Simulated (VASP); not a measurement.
MgAu3:

```
Mg Au
1.0
     4.10653    0.00000    0.00000
     0.00000    4.10653    0.00000
     0.00000    0.00000    4.10653
Mg Au
1 3
Direct
  0.00000 0.00000 0.00000
  0.50000 0.50000 0.00000
  0.50000 0.00000 0.50000
  0.00000 0.50000 0.50000
```

The cell comes from a database or a generator and needn't be the stable form of this composition.

Program: VASP 6.6.1. Alike in all runs: task single point; potentials or basis VASP PAW PBE potentials, release 64 (Mg, Au); no spin polarisation; cell as given; k mesh 6 × 6 × 6; cutoff (eV) 520; smearing fermi-dirac 0.1 eV.

**Question.** Order these runs on this cell by their pressure, lowest first.
A. level r2SCAN
B. level PBEsol
C. level revPBE
D. level BLYP

**Answer.** B (-3.1 GPa), A (0.0 GPa), C (5.6 GPa), D (11.3 GPa).

Caveats: the PAW data sets were made with another functional, which shifts forces and pressure a little.

Time and hardware: 4 timed runs behind this (inputs of 4 atoms) took 21 to 64 s of wall time each, on one MPI rank of Intel Xeon 6975P-C (Granite Rapids). The hosts were shared with other jobs.
